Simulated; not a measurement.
**How far is PAW off for Ti$_{2}$O?**

```
Ti O
1.0
     2.95408    0.00000    0.00000
    -1.47704    2.55831    0.00000
     0.00000    0.00000    4.82234
Ti O
2 1
Direct
  0.33333 0.66667 0.73005
  0.66667 0.33333 0.26995
  0.00000 0.00000 0.00000
```

Atom numbers follow the list: Ti1, Ti2, O3.

The cell is the one relaxed in the Materials Project (mp-1215), not relaxed further here; entries there can be hypothetical.

Levels of theory: DFT, PBEsol, PAW with the program's default frozen-core files, scalar-relativistic; DFT, PBEsol, all-electron PAW with datasets made for the crystal, scalar-relativistic; DFT, PBEsol, all-electron LAPW, scalar-relativistic.

For PAW: a Γ-centred 16×16×9 k mesh, Fermi–Dirac smearing of 0.05 eV, cutoff 420 eV, no spin polarisation; the PAW files were made with PBE, and the program remakes their frozen cores for this functional. The crystal-made all-electron datasets (AE datasets) take a cutoff of 380 eV at this cell. LAPW targets a basis error of 1 meV/atom. The runs share mesh, smearing and spin set-up. Plane-wave (PAW) pressures include the program's estimate of the Pulay term.

Stress and pressure are positive in compression.

Levels count from the Fermi level.

```
                      quantity     PAW  AE datasets    LAPW
                pressure (GPa)   -4.73        -4.72   -4.72
               stress xx (GPa)   -3.92        -3.91   -3.91
               stress zz (GPa)   -6.33        -6.34   -6.34
        force on Ti1, z (eV/Å)   0.450        0.453   0.453
highest filled level at A (eV)  -1.789       -1.789  -1.789
  lowest empty level at A (eV)   0.146        0.146   0.146
highest filled level at Γ (eV)  -0.219       -0.217  -0.217
  lowest empty level at Γ (eV)   0.177        0.176   0.176
highest filled level at L (eV)  -0.407       -0.405  -0.405
  lowest empty level at L (eV)   0.975        0.974   0.974
```

Timing: 3 timed runs behind this (inputs of 3 atoms) took 27 to 83 s of wall time each, on one thread (processor not recorded). The program was a development build.
